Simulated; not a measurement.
BaZn under changes of volume

One of the cells (33.922 Å³/atom); the others are scaled copies at fixed shape and fractional positions:

```xyz
2
Lattice="4.0785 0.0000 0.0000 0.0000 4.0785 0.0000 0.0000 0.0000 4.0785" Properties=species:S:1:pos:R:3 pbc="T T T"
Ba    0.0000    0.0000    0.0000
Zn    2.0393    2.0393    2.0393
```

The cell comes from a database or a generator and needn't be the stable form of this composition.

```yaml
Program: an electronic-structure code
Functional: PBE
Potentials_or_basis: built-in PAW
Cutoff: "420 eV (not typed: the program's choice for these potentials)"
k_mesh: 7 × 7 × 7
Occupations: fermi-dirac, width 0.05 eV
Spin: no spin polarisation
```

| volume (Å³/atom) | energy over the lowest point (meV/atom) | pressure (GPa) |
| --- | --- | --- |
| 31.886 | 15.56 | 2.0 |
| 32.565 | 8.41 | 1.4 |
| 33.243 | 3.57 | 0.9 |
| 33.922 | ? | ? |
| 34.600 | 0.00 | 0.0 |
| 35.278 | 0.92 | -0.4 |
| 35.957 | 3.44 | -0.8 |

What does the run at 33.922 Å³/atom give?

Energy over the lowest point 0.82 meV/atom; pressure 0.4 GPa.

Worked out: A Birch-Murnaghan fit of order 3 (a polynomial in V^(-2/3)) to the other rows has its minimum at 34.57 Å³/atom with B0 = V·E''(V) = 21 GPa and B' = 3.6. It gives 0.83 meV/atom at 33.922 Å³/atom, against the run's 0.82, and -dE/dV = 0.4 GPa, against 0.4.

Energies are extrapolated to zero smearing.

Cost: 7 timed runs behind this (PBE single point; inputs of 2 atoms) took 0.81 to 1.2 s of wall time each (median 1 s), on 2 threads of Arm Neoverse V2. Launch command: `dft run input.yaml --threads 2 --pin off --max-ram 5120MiB --backend cpu --events-out ev --progress --plain --runs-dir out`. The hosts were shared, so the times are rough. The program was a development build.
